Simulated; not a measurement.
**Generalised stacking fault in CdTe**

All numbers below come from an electronic-structure code, DFT r2SCAN, scalar-relativistic, plane waves, PAW. Settings: plane waves to 500 eV, k-mesh 7×7×3 (Γ-centred), Gaussian smearing 0.05 eV. No spin polarisation. Energies are free energies at this smearing, counted from the undisturbed cell; pressure is positive in compression.

Zero of the scan (relaxed at this level):

```
Cd Te
1.0
     3.27790   -3.27790    0.00000
     3.27790    0.00000   -3.27790
     6.55579    6.55579    6.55579
Cd Te
3 3
Direct
  0.00000 0.00000 0.79170
  0.33333 0.33333 0.45837
  0.66667 0.66667 0.12503
  0.66667 0.66667 0.87503
  0.00000 0.00000 0.54170
  0.33333 0.33333 0.20837
```

The cut lies on the cell's a–b face, a (1 -1 1) plane (indices in the standard cell, whose axes needn't be the Cartesian ones shown) of area 18.61 Å², between layers 2.84 Å apart. Vector c is tilted by f times 1·a + 0·b (length 4.636 Å) with the atoms' Cartesian places fixed: one unrelaxed fault a cell.

| f | γ (mJ/m²) |
| --- | --- |
| 0.0000 | 0 |
| 0.1000 | 28 |
| 0.2000 | 120 |
| 0.3000 | 275 |
| 0.4000 | 438 |
| 0.5000 | 511 |

(1) Predict the shear traction, the slope of γ along the slip (GPa) at each point.

Results:

(1)
```tsv
f	shear traction, the slope of γ along the slip (GPa)
0.0000	0.0
0.1000	1.2
0.2000	2.8
0.3000	3.7
0.4000	2.9
0.5000	0.0
```

Cost: 6 runs of about 17 core-minutes in all, on Arm Neoverse V2 (shared hosts).